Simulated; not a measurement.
GaP with Ge replacing P: what each run costs

GaP with Ge replacing P, neutral cell. Cell: 54 atoms, space group F-43m, a = 11.562 Å, b = 11.562 Å, c = 11.562 Å, α = 60.00°, β = 60.00°, γ = 60.00°.

All runs are DFT with the program on 4 threads of Arm Neoverse V2 (aarch64; 8 cores open to the job, memory cap 10.0 GiB, no GPU), a shared host.

Problem. Rank the runs by wall time, shortest first.
A. single point at relaxed positions, r2SCAN, collinear spin, 500 eV, 2×2×2 k-points, smearing 0.01 eV
B. relaxation of the ions, PBE, collinear spin, 420 eV, 2×2×2 k-points, smearing 0.01 eV
C. single point, PBE, collinear spin, 420 eV, 2×2×2 k-points, smearing 0.01 eV

Solution. C (1.9 min, 6 GiB), A (3.1 min, 7.9 GiB), B (5.7 min, 6.7 GiB).
